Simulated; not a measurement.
A run of the program is set up as follows.

input.yaml

```yaml
crystal:
  lattice:
    - [-1.58422, 1.58422, 1.58422]
    - [1.58422, -1.58422, 1.58422]
    - [1.58422, 1.58422, -1.58422]
  atoms:
    - { symbol: Pt, position: [0.0, 0.0, 0.0] }
kpoints:
  mp_grid: { grid: [12, 12, 12] }
  band_path:
    path:
      - [0.0, 0.0, 0.0]
      - [0.5, -0.5, 0.5]
      - [0.0, 0.0, 0.5]
      - [0.0, 0.0, 0.0]
      - [0.25, 0.25, 0.25]
      - [0.5, -0.5, 0.5]
    npoints: 8
scf:
  occupations: { method: fermi_dirac, width: 0.05 }
hamiltonian:
  xc: r2scan
  pseudopotentials: { kind: all_electron, lapw: { basis_error: 0.001 } }
output:
  forces: true
  stress: true
  eigenvalues: true
```

Potentials or basis: all-electron LAPW, scalar-relativistic.

The run is started by

```sh
$ dft run input.yaml --threads 1 --pin off --max-ram 3072MiB --backend cpu --events-out ev --progress --plain --runs-dir out
```

**Question.** What does it give for the pressure?

**Answer.** -6.8 GPa.

**Question.** What does it give for the band gap along the path?

**Answer.** None (metal or under the smearing width).

Levels at the corners of the path, in eV from the Fermi level:
| point | band 19 | band 20 | band 21 | band 22 | band 23 | band 24 |
| --- | --- | --- | --- | --- | --- | --- |
| Γ | -3.50 | -3.50 | -1.03 | -1.03 | 18.02 | 18.02 |
| H | 0.62 | 0.62 | 0.62 | 8.16 | 8.16 | 8.16 |
| N | -1.20 | -0.72 | 0.56 | 1.16 | 6.66 | 14.07 |
| Γ | -3.50 | -3.50 | -1.03 | -1.03 | 18.02 | 18.02 |
| P | -4.27 | -0.65 | -0.65 | 5.13 | 9.95 | 9.95 |
| H | 0.62 | 0.62 | 0.62 | 8.16 | 8.16 | 8.16 |

Caveat: spin-orbit coupling is left out, which moves the levels of the heavy elements.

The r2SCAN band structure behind this took 14 s of wall time on one thread of Arm Neoverse V2, with a peak memory of 0.34 GiB. The host was shared, and the program was a development build.
